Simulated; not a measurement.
FeAgO₂ (R-3m); free moments from the typed start.

```xyz
4
Lattice="1.5195 0.8773 6.1967 -1.5195 0.8773 6.1967 0.0000 -1.7546 6.1967" Properties=species:S:1:pos:R:3 pbc="T T T"
Fe    0.0000    0.0000    9.2950
Ag    0.0000    0.0000    0.0000
O     0.0000    0.0000    2.0672
O     0.0000    0.0000   16.5228
```

The reference geometry is a structure as deposited in COD; nothing is relaxed.

Settings: LDA, 11×11×11 k mesh, Fermi–Dirac smearing of 0.05 eV. PAW means the program on its default frozen-core files. Site moments are integrated in spheres about the atoms. Start moments (μB): Fe1 3.

The self-consistent cycle went as follows.

| iteration | Harris–Foulkes energy less the last (meV) | density residual (eV) | M (μB) | ∫|m| (μB) |
| --- | --- | --- | --- | --- |
| 1 | -2024.903 | 2.1e+01 | 1.4371 | 1.6527 |
| 2 | -871.321 | 1.1e+01 | 3.4527 | 3.4813 |
| 3 | -108.552 | 1.3e+00 | 3.2525 | 3.2536 |
| 4 | -77.229 | 3.4e-01 | 3.1225 | 3.1258 |
| 5 | -13.648 | 1.3e-01 | 3.3307 | 3.3315 |
| 6 | -2.426 | 6.0e-02 | 3.2348 | 3.2370 |
| 7 | 0.909 | 2.6e-02 | 3.2417 | 3.2442 |
| 8 | -3.205 | 5.7e-02 | 3.3906 | 3.3923 |
| 9 | 0.658 | 1.1e-02 | 3.3188 | 3.3212 |
| 10 | 0.769 | 4.1e-03 | 3.3951 | 3.3975 |
| 11 | 0.303 | 9.2e-04 | 3.5214 | 3.5236 |
| 12 | -0.043 | 3.4e-04 | 3.5908 | 3.5928 |
| 13 | -0.008 | 1.5e-04 | 3.5856 | 3.5875 |
| 14 | -0.006 | 1.4e-05 | 3.6006 | 3.6025 |
| 15 | -0.001 | 5.2e-06 | 3.6099 | 3.6118 |
| 16 | -0.002 | 2.9e-05 | 3.6109 | 3.6128 |
| 17 | 0.000 | 3.1e-07 | 3.6114 | 3.6133 |
| 18 | 0.000 | 2.9e-08 | 3.6115 | 3.6134 |
| 19 | 0.000 | 1.9e-09 | 3.6114 | 3.6133 |

Site moments (μB): Fe1 3.00, Ag2 0.02, O3 0.13, O4 0.13. Cell moment 3.61 μB.

The PAW files were made with PBE; the program remakes their cores once for the run's functional and then keeps them frozen. The runs typed with the search for lower states off end where their start leads. The magnetic state is the one that this cell and start allow. It needn't be the compound's measured order, which may need a larger cell or be absent.

The run behind this (4 atoms in its input) needed 25 s of wall time on 2 threads of Arm Neoverse V1, with a peak memory of 0.56 GiB. The command was `dft run input.yaml --threads 2 --pin off --max-ram 6144MiB --backend cpu --events-out ev --progress --plain --runs-dir out`. The host was shared, so the time is rough. The program was a development build.
